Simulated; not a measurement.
**What is wrong with this input? (TaO$_{2}$)**

Intended: TaO$_{2}$, r2SCAN, plane waves and PAW. The input:

```yaml
crystal:
  lattice:
    - [5.007146, 0.0, 0.0]
    - [0.0, 5.007146, 0.0]
    - [0.0, 0.0, 2.876101]
  atoms:
    - { symbol: Ta, position: [0.0, 0.0, 1.4381] }
    - { symbol: Ta, position: [2.5036, 2.5036, 0.0] }
    - { symbol: O, position: [3.5787, 1.4284, 1.4381] }
    - { symbol: O, position: [1.4284, 3.5787, 1.4381] }
    - { symbol: O, position: [1.0752, 1.0752, 0.0] }
    - { symbol: O, position: [3.932, 3.932, 0.0] }
basis:
  ecutwfc: 500
kpoints:
  mp_grid: { grid: [4, 4, 8] }
hamiltonian:
  xc: r2scan
scf:
  occupations: { method: gaussian, width: 0.1 }
  max_iter: 59
output:
  forces: true
  stress: true
  eigenvalues: true
```

Command:

```bash
dft run input.yaml --threads 1 --pin off --max-ram 2560MiB --backend cpu --events-out ev --progress --plain --runs-dir out
```

From the log (HF is the Harris–Foulkes energy, dr2 the density residual in eV):

```text
Pseudopotential: Ta, paw, valence charge 13, recommended cutoff 500 eV (meta_gga)
Pseudopotential: O, paw, valence charge 6, recommended cutoff 500 eV (meta_gga)
Crystal: 6 atoms, lattice volume = 72.108 Å³
Basis set: ecut = 500 eV, 1815 PW (Γ), exchange–correlation on 160×160×96 points (64 copies of the dense FFT grid, shifted against one another)
Bands: 31, of which v1, the nominal top of the filled ones, is band 25 counted from 1 (24 counted from 0)
Symmetry: 2 space group operations
Space group: Cm (ITA 8), of the structure as read, at distance tolerance 4.2e-5 Å
k-points: 44 of 128 (time reversal used)
PAW frozen core: Ta, regenerated for the run's functional (the file was generated under x = pbe(κ = 0.804, μ = 0.2195), c = pbe(β = 0.0667))
PAW frozen core: O, regenerated for the run's functional (the file was generated under x = pbe(κ = 0.804, μ = 0.2195), c = pbe(β = 0.0667))
Initial density: superposition of atomic densities, corrected by the library's trained network
SCF iter   1: HF=-22077.883012 eV  Δρ=6.75e-2  dr2=2.15e0  dr2_τ=7.10e0
SCF iter   2: HF=-22078.239361 eV  Δρ=2.83e-2  dr2=5.56e-1  dr2_τ=1.09e-1
SCF iter   3: HF=-22078.172388 eV  Δρ=6.30e-3  dr2=2.68e-2  dr2_τ=5.59e-3
SCF iter   4: HF=-22078.183356 eV  Δρ=2.57e-3  dr2=6.23e-3  dr2_τ=5.40e-4
   ...
SCF iter   7: HF=-22078.183801 eV  Δρ=6.28e-5  dr2=3.88e-6  dr2_τ=3.72e-7
SCF iter   8: HF=-22078.183802 eV  Δρ=2.56e-5  dr2=7.93e-7  dr2_τ=6.94e-8
SCF iter   9: F=-22078.183802 eV  HF=-22078.183802 eV  Δρ=7.62e-6  dr2=8.97e-8  dr2_τ=5.66e-9
SCF 1 converged in 9 iterations: F = -22078.183802 eV  dr2 = 8.97e-8
SCF converged after 9 iterations
Free energy (F): -22078.183802 eV
E sigma→0 (E₀):  -22078.172066 eV
Entropy (-TS):   -0.023471 eV (-3.912 meV/atom)
Fermi energy:    14.056024 eV
--- Forces (eV/Å), atoms counted from 1 ---
  atom   1  Ta    -0.12818573    -0.12818573    85.53927926
  atom   2  Ta     0.12221762     0.12221762   -81.43410727
  atom   3  O     40.31746029   -40.39680843    40.76740013
  atom   4  O    -40.39680843    40.31746029    40.76740013
  atom   5  O     48.23720824    48.23720824   -40.15423401
  atom   6  O    -48.15182347   -48.15182347   -45.48597691
--- Stress (GPa, compression-positive) ---
      154.895765       9.334182       0.781541
        9.334182     154.895765       0.781541
        0.781541       0.781541     980.649766
  P = ⅓ Tr σ = 430.1471 GPa (4301.471 kbar)
```

Question: The run finished without an error. What is wrong all the same?

Answer: The fault is Cartesian positions typed as fractional ones. The positions, taken modulo the cell, no longer form the crystal. The cure is fractional positions.

Fix (which also takes the mesh and iteration limit of the reference run):

```diff
 crystal:
   atoms:
-    - { symbol: Ta, position: [0.0, 0.0, 1.4381] }
-    - { symbol: Ta, position: [2.5036, 2.5036, 0.0] }
-    - { symbol: O, position: [3.5787, 1.4284, 1.4381] }
-    - { symbol: O, position: [1.4284, 3.5787, 1.4381] }
-    - { symbol: O, position: [1.0752, 1.0752, 0.0] }
-    - { symbol: O, position: [3.932, 3.932, 0.0] }
+    - { symbol: Ta, position: [0.0, 0.0, 0.5] }
+    - { symbol: Ta, position: [0.5, 0.5, 0.0] }
+    - { symbol: O, position: [0.714724, 0.285276, 0.5] }
+    - { symbol: O, position: [0.285276, 0.714724, 0.5] }
+    - { symbol: O, position: [0.214724, 0.214724, 0.0] }
+    - { symbol: O, position: [0.785276, 0.785276, 0.0] }
 kpoints:
-  mp_grid: { grid: [4, 4, 8] }
+  mp_grid: { grid: [8, 8, 12] }
 scf:
-  max_iter: 59
```

The mended run converges, with a pressure of -6.82 GPa, a largest force of 0.040 eV/Å, no gap. The faulty run's energy lay 15.20 eV per atom higher.

Time of the mended run: 43 s on 1 thread of Oxide Virtual Turin-like Processor (Zen 5), on a shared host, peak memory 0.68 GiB.